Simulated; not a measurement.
# K3IO: trial inputs

The task: vary one input for K3IO at random, run each variation, and where one fails, undo its changes one group at a time.

Program: an electronic-structure code. Level of theory: DFT PBE, scalar-relativistic, plane waves, PAW for the reference; the trials change it, as their inputs show. These are calculated values, not measurements.

3 further runs of the same task are left out: 1 that didn't finish, 2 set aside as unsound or not needed.

### Step 1. The structure to begin with

The structure is cubic, space group Pm-3m (No. 221). Conventional cell: a = 5.294 Å, b = 5.294 Å, c = 5.294 Å, α = 90.00°, β = 90.00°, γ = 90.00°. K (site symmetry 4/mmm) is surrounded by 2 O at 2.65 Å and 8 K at 3.74 Å and 4 I at 3.74 Å. I (site symmetry m-3m) has 12 K at 3.74 Å as nearest neighbours. Around O (site symmetry m-3m) lie 6 K at 2.65 Å.

Coordinates:

```xyz
5
Lattice="5.2942 0.0000 0.0000 0.0000 5.2942 0.0000 0.0000 0.0000 5.2942" Properties=species:S:1:pos:R:3 pbc="T T T"
K     2.6471    0.0000    0.0000
K     0.0000    0.0000    2.6471
K     0.0000    2.6471    0.0000
I     2.6471    2.6471    2.6471
O     0.0000    0.0000    0.0000
```

Source of the structure: the Materials Project (structure only). It is taken as it stands there.

### Step 2. The reference input

File input.yaml:

```yaml
crystal:
  lattice:
    - [5.29423015, 0.0, 0.0]
    - [0.0, 5.29423015, 0.0]
    - [0.0, 0.0, 5.29423015]
  atoms:
    - { symbol: K, position: [0.5, 0.0, 0.0] }
    - { symbol: K, position: [0.0, 0.0, 0.5] }
    - { symbol: K, position: [0.0, 0.5, 0.0] }
    - { symbol: I, position: [0.5, 0.5, 0.5] }
    - { symbol: O, position: [0.0, 0.0, 0.0] }
basis:
  ecutwfc: 420
kpoints:
  mp_grid: { grid: [4, 4, 4] }
hamiltonian:
  xc: pbe
scf:
  occupations: { method: gaussian, width: 0.1 }
output:
  forces: true
  stress: true
  eigenvalues: true
```

Its results, from an earlier run: -2539.4882 eV/atom at zero smearing, pressure 0.94 GPa, largest force 0.000 eV/Å, gap on the mesh 1.13 eV, in 7 SCF cycles and 5.8 s.

These settings were drawn at random to show what each does; none of the numbers is a converged property of the crystal. Energies are extrapolated to zero smearing. Many trials also carry a cap on SCF cycles, which stays when other changes are undone.

### Step 3. Trial 1

Edit input.yaml of step 2 so:

```diff
@@ -14,3 +14,3 @@
 kpoints:
-  mp_grid: { grid: [4, 4, 4] }
+  mp_grid: { grid: [1, 1, 1], shift: [0.25, 0.25, 0.25] }
 hamiltonian:
@@ -19,2 +19,6 @@
   occupations: { method: gaussian, width: 0.1 }
+  n_extra_bands: 5
+  algorithm: direct_min
+  max_iter: 1
+  self_checks: high
 output:
```

Started as:

```sh
> dft run input.yaml --threads 1 --pin off --max-ram 1331MiB --backend cpu --events-out ev --progress --plain --runs-dir out
```

Log:

```text
Warning: RAYON_NUM_THREADS=1 ignored (pool sized by the plan → 1); use --threads N
scf.n_extra_bands = 5 over 25 filled bands (N_el = 50.0): the run solves 30 bands
Engine: dft, x86_64-unknown-linux-gnu
Pseudopotentials: kind: paw
Pseudopotential: K, paw, valence charge 9, recommended cutoff 420 eV (normal), K.paw
Pseudopotential: I, paw, valence charge 17, recommended cutoff 420 eV (normal), I.paw
Pseudopotential: O, paw, valence charge 6, recommended cutoff 420 eV (normal), O.paw
Functional definition: PBE
  parameter kappa = 0.804
  parameter beta = 0.06672455060314922
  exchange = pbe_x(kappa = kappa, mu = beta*pi^2/3)
  correlation = pbe_c(beta = beta)
Crystal: 5 atoms, lattice volume = 148.391 Å³
Basis set: ecut = 420 eV, 2945 PW (Γ), exchange–correlation on 72×72×72 points (8 copies of the dense FFT grid, shifted against one another)
Bands: 30, of which v1, the nominal top of the filled ones, is band 25 counted from 1 (24 counted from 0)
Symmetry: 12 space group operations
k-points: 1
Non-local potential: K, projectors of the file, l = 0: 3, l = 1: 2, l = 2: 2
Non-local potential: I, projectors of the file, l = 0: 2, l = 1: 2, l = 2: 2, l = 3: 2
Non-local potential: O, projectors of the file, l = 0: 2, l = 1: 2, l = 2: 1
PAW form: soft (Blöchl's): semilocal exchange-correlation on the pseudo side does not see the compensation charge
PAW one-centre angular grid: K, 110 points (default); XC on 64 Gauss nodes
PAW one-centre angular grid: I, 590 points (default); XC on 64 Gauss nodes
PAW one-centre angular grid: O, 110 points (default); XC on 64 Gauss nodes
Initial density: superposition of atomic densities (neutral atoms: chi_scale 0, normalization atom), corrected by the library's trained network
Initial wavefunctions: pseudopotential atomic-orbital guess
Functional: x = pbe(κ = 0.804, μ = 0.2195149727645171), c = pbe(β = 0.06672455060314922)
SCF iter   1: F=—  HF=-12697.517792 eV  |F-HF|=—  |Δ(HF+E_count)|=         —  Δρ=2.43e-3  dr2=8.04e-3  ethr=1.77e-3  ⟨swp⟩=16.0  Hψ=145  notcnv=0
preconditioner: auto → Resta (q_TF=auto, 2.276 Å⁻¹)  ε∞=2.8  [insulator: Δε(μ)=3.266 eV  Ē_g=13.335 eV  σ=0.100 eV  W_gap=1.00  n_scr=26 (ndim 8)  ℏωp=17.8 eV  f_vac=0.070  D(μ)=0.00/eV (n_scr^D=0)  ε∞_Penn≈2.8]
Error: did not converge after 1 iterations: dr2 = 8.04e-3 (threshold 1.00e-7); raise `scf.max_iter`, which need not help a stalled SCF, or change the width under a smearing (`scf.occupations.width`, in either direction: another width is another result); this SCF holds its density and magnetisation to the symmetry operations that it keeps, and cannot end on a state that breaks one of them: if the state sought breaks one, re-run with `crystal.symmetry.detect: false`, without `crystal.symmetry.time_reversal: true`, on a non-collinear deck whose state breaks time reversal, with `crystal.symmetry.time_reversal: false` beside it (there exact exchange or a DFT+U term alone can polarise the run; a magnetic state wants starting moments), where the deck allows it (that run may end on another state, and need not converge either); this run sums exchange and correlation on more points than the dense box has (`basis.xc_grid`), where a deck that converges on the dense box may not converge: try another level (where the key is left out runs that use forces, runs that use the stress, dielectric runs by a finite field, finite-displacement phonons, runs of phonons.displacement_patterns under a GGA or a meta-GGA, phonons by method: dfpt, dielectric runs by the response, runs on support functions, runs on PAW files under a meta-GGA or a hybrid on one, runs at kind: all_electron or under a hybrid on a GGA, runs under a text's formulas of a gradient, and runs on PAW files that evaluate rPW86 or Becke's exchange or LYP's correlation can take a finer level, which can go by the root key accuracy; a number is taken as typed), or, where it is served, `1`, the dense box, on which forces and the stress change with where the atoms sit on the grid; a lower level also moves a field's Born charges, by the response (dielectric, § Limitations, in the input reference) or by a finite field
```

Wall time 1.2 s (1 thread of an x86-64 CPU, shared host); peak memory 0.3 GiB.

The run stops unconverged after 1 SCF iterations.

### Step 4. Trial 1, with the SCF limits set back

Edit input.yaml of step 3 so:

```diff
@@ -21,4 +21,4 @@
   algorithm: direct_min
-  max_iter: 1
   self_checks: high
+  max_iter: 77
 output:
```

Started as:

```sh
> dft run input.yaml --threads 1 --pin off --max-ram 1331MiB --backend cpu --events-out ev --progress --plain --runs-dir out
```

Log, shortened:

```text
[...]
SCF converged after 7 iterations
Stability not checked: this state was not tested for a lower state beside it, because a direct minimisation reached the state, and no test of it is asked (direct_minimisation; see scf.lower_state_search)
Free energy (F): -12697.522180 eV
[...]
E sigma→0 (E₀):  -12697.522180 eV
Fermi energy:    6.732400 eV
[...]
--- Forces (eV/Å), atoms counted from 1 ---
  atom   1  K      0.00000000     0.00000000     0.00000000
  atom   2  K      0.00000000    -0.00000000     0.00000000
  atom   3  K      0.00000000    -0.00000000    -0.00000000
  atom   4  I     -0.00000000    -0.00000000     0.00000000
  atom   5  O      0.00000000     0.00000000     0.00000000
[...]
--- Stress (GPa, compression-positive) ---
        0.764960      -0.872539      -0.872539
       -0.872539       0.764960      -0.872539
       -0.872539      -0.872539       0.764960
  P = ⅓ Tr σ = 0.7650 GPa (7.650 kbar)
--- Band table (eV) ---
[...]
```

Run time: 3.8 s. Hardware: 1 thread of an x86-64 CPU, shared host; peak memory 0.33 GiB.

The run converges in 7 SCF iterations on 1 irreducible k-points: energy 16.3 meV per atom below the reference, pressure 0.76 GPa, gap between the k-points 3.28 eV.

### Step 5. Trial 2

Edit input.yaml of step 2 so:

```diff
@@ -14,7 +14,9 @@
 kpoints:
-  mp_grid: { grid: [4, 4, 4] }
+  mp_grid: { kspacing: 0.48 }
 hamiltonian:
   xc: pbe
+  functional: pbe
 scf:
   occupations: { method: gaussian, width: 0.1 }
+  max_iter: 79
 output:
@@ -23 +25,4 @@
   eigenvalues: true
+magnetization:
+  spin_polarized: true
+  initial_magnetization: 5.0
```

Started as:

```sh
> dft run input.yaml --threads 1 --pin off --max-ram 1331MiB --backend cpu --events-out ev --progress --plain --runs-dir out
```

Log:

```text
Error: YAML parse error: error: line 18 column 3: unknown field `functional`, expected one of xc, dispersion, noncollinear_xc, pseudopotentials, hubbard, deformation_potential_offset, integrals
  --> <input>:18:3
   |
16 | hamiltonian:
17 |   xc: pbe
18 |   functional: pbe
   |   ^ unknown field `functional`, expected one of xc, dispersion, noncollinear_xc, pseudopotentials, hubbard, deformation_potential_offset, integrals
19 | scf:
20 |   occupations: { method: gaussian, width: 0.1 }
   |
```

Run time: 0.04 s. Hardware: 1 thread, shared host; peak memory 0.05 GiB.

The program refuses the input.

### Step 6. Trial 2, without the unknown key

Edit input.yaml of step 5 so:

```diff
@@ -17,3 +17,2 @@
   xc: pbe
-  functional: pbe
 scf:
```

Started as:

```sh
> dft run input.yaml --threads 1 --pin off --max-ram 1331MiB --backend cpu --events-out ev --progress --plain --runs-dir out
```

Log, shortened:

```text
Warning: RAYON_NUM_THREADS=1 ignored (pool sized by the plan → 1); use --threads N
[...]
Pseudopotentials: kind: paw
Pseudopotential: K, paw, valence charge 9, recommended cutoff 420 eV (normal), K.paw
Pseudopotential: I, paw, valence charge 17, recommended cutoff 420 eV (normal), I.paw
Pseudopotential: O, paw, valence charge 6, recommended cutoff 420 eV (normal), O.paw
Functional definition: PBE
[...]
Crystal: 5 atoms, lattice volume = 148.391 Å³
Basis set: ecut = 420 eV, 2945 PW (Γ), exchange–correlation on 72×72×72 points (8 copies of the dense FFT grid, shifted against one another)
Bands: 33, of which v1, the nominal top of the filled ones, is band 25 counted from 1 (24 counted from 0)
Symmetry: 48 space group operations
Space group: Pm-3m (ITA 221), of the structure as read, at distance tolerance 5.3e-5 Å
Magnetic group: BNS 221.92 (UNI 1594), of the structure as read, at distance tolerance 5.3e-5 Å
k-points: 4 of 27
[...]
Starting moments: Σ|m| = 5 μB on 5 of 5 sites
[...]
WARN: the starting moments were not kept: the SCF closed with an absolute magnetisation of 1.2e-6 μB, where they sum to 5 μB in size (5 sites). That is at most 0.1 of that sum. Measured as dr2_m measures the in/out step, that magnetisation stands 1.0e-13 eV from none, at or under the [...]
Magnetization: 0.0000 μB (25.0000 up, 25.0000 down)
Absolute magnetization: 0.0000 μB (∫|ρ↑−ρ↓|, with the PAW one-centre terms)
Spin contamination: 0.0000 ħ² per cell (⟨S²⟩ above its minimum at these occupations)
Per-site moments (μB) at R_I (Å): [(-2.2694561463579443e-8, 1.0919349684375), (-2.2694561475496353e-8, 1.0919349684375), (-2.2694561449987274e-8, 1.0919349684375), (4.1850629212231055e-7, 1.5442292415937497), (1.183944119448822e-7, 1.0919349684375)]
Free energy (F): -12697.435442 eV
[...]
E sigma→0 (E₀):  -12697.435442 eV
Fermi energy:    6.141182 eV
[...]
--- Forces (eV/Å), atoms counted from 1 ---
  atom   1  K     -0.00000000    -0.00000000    -0.00000000
  atom   2  K      0.00000000     0.00000000     0.00000000
  atom   3  K      0.00000000     0.00000000     0.00000000
  atom   4  I      0.00000000    -0.00000000     0.00000000
  atom   5  O     -0.00000000    -0.00000000    -0.00000000
[...]
--- Stress (GPa, compression-positive) ---
        0.953555       0.000000       0.000000
        0.000000       0.953555       0.000000
        0.000000       0.000000       0.953555
  P = ⅓ Tr σ = 0.9536 GPa (9.536 kbar)
--- Band table (eV; the first three rows and the last of 8) ---
[...]
```

Run time: 9 s. Hardware: 1 thread of an x86-64 CPU, shared host; peak memory 0.39 GiB.

The run converges in 15 SCF iterations on 4 irreducible k-points: energy 1.07 meV per atom above the reference, pressure 0.95 GPa, gap between the k-points 1.12 eV, cell moment 0.00 μB. It warns that the starting moments were lost.

### Step 7. Trial 3

Edit input.yaml of step 2 so:

```diff
@@ -12,9 +12,10 @@
 basis:
-  ecutwfc: 420
+  ecutwfc: "19 Ha"
+  xc_grid: 3
 kpoints:
-  mp_grid: { grid: [4, 4, 4] }
+  mp_grid: { grid: [2, 2, 2] }
 hamiltonian:
-  xc: pbe
+  xc: revpbe
 scf:
-  occupations: { method: gaussian, width: 0.1 }
+  occupations: { method: tetrahedron_uncorrected }
 output:
```

Started as:

```sh
> dft run input.yaml --threads 1 --pin off --max-ram 1331MiB --backend cpu --events-out ev --progress --plain --runs-dir out
```

Log, shortened:

```text
Warning: RAYON_NUM_THREADS=1 ignored (pool sized by the plan → 1); use --threads N
band count auto-derived: 35 (N_el = 50.0; filled up to band 25; 30 by the electrons, moments and atoms)
[...]
Pseudopotentials: kind: paw
Pseudopotential: K, paw, valence charge 9, recommended cutoff 420 eV (normal), K.paw
Pseudopotential: I, paw, valence charge 17, recommended cutoff 420 eV (normal), I.paw
Pseudopotential: O, paw, valence charge 6, recommended cutoff 420 eV (normal), O.paw
Functional definition: revPBE
[...]
Crystal: 5 atoms, lattice volume = 148.391 Å³
Basis set: ecut = 517.016338673772 eV, 3911 PW (Γ), exchange–correlation on 120×120×120 points (27 copies of the dense FFT grid, shifted against one another)
Bands: 35, of which v1, the nominal top of the filled ones, is band 25 counted from 1 (24 counted from 0)
Symmetry: 48 space group operations
Space group: Pm-3m (ITA 221), of the structure as read, at distance tolerance 5.3e-5 Å
k-points: 4 of 8
[...]
SCF iter   1: F=—  HF=-12714.234596 eV  |F-HF|=—  |Δ(HF+E_count)|=         —  Δρ=3.78e-3  dr2=3.02e-2  ethr=1.77e-3  ⟨swp⟩=10.5  Hψ=804  notcnv=0
[...]
SCF iter   7: F=-12714.226818 eV  HF=-12714.226818 eV  |F-HF|=4.18e-8  |Δ(HF+E_count)|=   8.77e-7  Δρ=3.37e-6  dr2=1.56e-8  ethr=2.00e-10  ⟨swp⟩=7.8  Hψ=556  notcnv=0
[...]
SCF converged after 7 iterations
Free energy (F): -12714.226818 eV
[...]
E sigma→0 (E₀):  -12714.226818 eV
Fermi energy:    5.806551 eV
[...]
--- Forces (eV/Å), atoms counted from 1 ---
  atom   1  K      0.00000000     0.00000000     0.00000000
  atom   2  K      0.00000000    -0.00000000    -0.00000000
  atom   3  K      0.00000000     0.00000000     0.00000000
  atom   4  I     -0.00000000    -0.00000000     0.00000000
  atom   5  O      0.00000000     0.00000000     0.00000000
[...]
--- Stress (GPa, compression-positive) ---
        2.428923       0.000000       0.000000
        0.000000       2.428923       0.000000
        0.000000       0.000000       2.428923
  P = ⅓ Tr σ = 2.4289 GPa (24.289 kbar)
--- Band table (eV) ---
[...]
```

Wall time 5 s (1 thread of an x86-64 CPU, shared host); peak memory 0.44 GiB.

The run converges in 7 SCF iterations on 4 irreducible k-points: pressure 2.43 GPa, gap between the k-points 1.26 eV.

### Step 8. Results

| trial | keys drawn | first outcome | set back | last run, energy against the reference (per atom) | its CPU time |
| --- | --- | --- | --- | --- | --- |
| 1 | the band count, the SCF limits, the k-points, the search for lower states, the solver | not converged | the SCF limits | -16.3 meV | 3.6 s |
| 2 | the k-points, the spin settings, an unknown key | refused | an unknown key | 1.07 meV | 8.8 s |
| 3 | the wavefunction cutoff, the k-points, the occupations, the functional, the grid and accuracy keys | converged | none | n/a | 4.8 s |

Of the 3 drawn inputs in this table 1 converged at once. Energies (at zero smearing) are compared only where functional, U, dispersion, potentials, charge, fields and number of atoms are the reference's. These settings were drawn at random to show what each does; none of the numbers is a converged property of the crystal.
